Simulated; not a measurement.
**NaSr3IrO6: do the settings matter for the field gradients?**

Cell: a Materials Project structure (computed, not necessarily an observed phase).

Space group R-3c:H (No. 167); a = 9.7280, c = 11.6698 Å, γ = 120.00°.

| site | Wyckoff | site symmetry | x | y | z |
| --- | --- | --- | --- | --- | --- |
| Na | 6a | 32 | 0.0000 | 0.0000 | 0.7500 |
| Sr | 18e | .2 | 0.3088 | 0.3333 | 0.5833 |
| Ir | 6b | -3. | 0.0000 | 0.0000 | 0.5000 |
| O | 36f | 1 | 0.8459 | 0.4892 | 0.4335 |

One atom of each set is listed; the run and its k-mesh use a cell of 22 atoms with edges of 6.83, 6.83, 6.83 Å.

Reference run. The numbers come from a DFT calculation (PBE, plane waves and PAW, scalar-relativistic, 420 eV cutoff, Γ-centred 5×5×5 k-points, Fermi–Dirac smearing 0.05 eV).

Problem. The input is changed as follows: `hamiltonian.dispersion`: not typed → d3bj; `scf.occupations.width`: 0.05 → 0.2. What happens to V_zz (10²¹ V/m²) and η?

Solution. 

| site | V_zz reference | η reference | V_zz changed | η changed |
| --- | --- | --- | --- | --- |
| Na | -1.43 | 0.00 | -1.44 | 0.00 |
| Sr | -5.40 | 0.32 | -5.52 | 0.28 |
| Ir | -5.78 | 0.00 | -3.07 | 0.00 |
| O | 7.67 | 0.15 | 7.83 | 0.10 |

The largest change of V_zz is on Ir, from -5.78 to -3.07. In per cent, |V_zz| changes by +2 on Sr, -47 on Ir, +2 on O (all sites that start above 2). The dispersion term itself leaves the density as it is. SCF iterations: 9 and 8. In the changed run the smearing of 0.20 eV is wide against a gap of 0.0 eV, so its values aren't converged ones.

On the reference run: The run finds no gap above 0.1 eV (a metal, or nearly one), so the gradients can move by 10 % or more with the k-mesh. Spin–orbit coupling is left out, which by the program's warning shifts gradients at and beside heavy atoms such as Ir by some per cent, and by up to a factor of two. Semilocal functionals can leave a metal where correlation in the d or f shell opens a gap in the real compound, and that would change the values at and beside Ir.

Of two timed runs behind this (inputs of 22 atoms), the shorter took 37 s of wall time and the longer 40 s, on one thread of AMD EPYC 9R14 (Zen 4). Launch command: `dft run input.yaml --threads 1 --pin off --max-ram 2560MiB --backend cpu --events-out ev --progress --plain --runs-dir out`. The hosts were shared with other jobs. The program was a development build.
